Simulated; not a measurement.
A frame of AlSiTe$_{3}$ from dynamics at 1580 K, with the forces (eV/Å) computed on a k mesh in the last three columns. The calculation used DFT PBE+D3(BJ), scalar-relativistic, plane waves, PAW.

Plane waves to 420 eV, a k mesh through Γ of 3×3×3 on the computed 20-atom cell and Fermi–Dirac smearing (0.14 eV); no spin polarisation.

```xyz
20
Lattice="8.411 -0.273 -0.032 -0.273 8.357 -0.081 -0.032 -0.081 8.636" Properties=species:S:1:pos:R:3:forces:R:3 pbc="T T T"
Al    1.234    6.348    0.275   -0.210    0.090   -0.510
Al    3.311    7.333    3.558   -1.560   -1.150    0.620
Al    5.933    3.101    0.141   -0.100    0.290   -0.110
Al    4.123    4.325    5.806    0.720   -0.250    0.230
Si    4.895    1.011    3.410    0.270    0.680   -0.260
Si    3.404    5.921    7.557   -0.750    0.470   -0.520
Si    3.213    1.650    4.987   -0.290    0.310   -0.730
Si    6.911    0.213    5.893   -0.040    0.770   -0.520
Te    4.087    0.920    7.174    0.470   -0.300    1.060
Te    8.349   -0.041    7.933    0.510   -0.440    0.830
Te    2.842    0.120    1.386    0.500    0.520    0.550
Te    1.432    6.183    5.611    0.480    0.760   -0.760
Te    0.021    5.961    2.608    0.540   -0.510   -0.500
Te    1.796    3.776    7.521   -0.260   -0.730    0.670
Te    6.642    2.899    2.901   -0.340   -0.180   -0.820
Te    5.587    5.903    0.058    0.930   -0.360    0.920
Te    3.073    4.193    3.454   -0.390   -0.150   -0.570
Te    0.682    1.486    4.315    0.320   -0.260   -0.130
Te    5.831    6.734    3.845   -0.060    0.360    0.470
Te    7.154    3.213    6.402   -0.790    0.070    0.080
```

Static pressure -1.0 GPa (no kinetic part), no gap on the mesh.

Counting as bonded all pairs within 1.2 times the summed covalent radii, but none from a metal cation to another cation:

```
atom → neighbour mean count mean length (Å) spread (Å)
         Al → Te        3.00             2.78        0.15
         Si → Si        0.50             2.39        0.00
         Si → Te        2.75             2.70        0.18
         Te → Al        1.00             2.78        0.15
         Te → Si        0.92             2.70        0.18
         Te → Te        0.83             3.19        0.09
```

Angles between all pairs of such bonds at an atom (mean ± spread): 110 ± 19° at Al, 111 ± 23° at Si, 99 ± 30° at Te.

Spin-orbit coupling is left out, which matters for the bands of heavy elements. An atom lies near a switch of its D3 coefficient C6 between reference coordination numbers, so the dispersion energy changes steeply there and can make or shift the minimum.

Cost: 1 run of about 3.3 core-minutes, on Arm Neoverse V2 (shared hosts).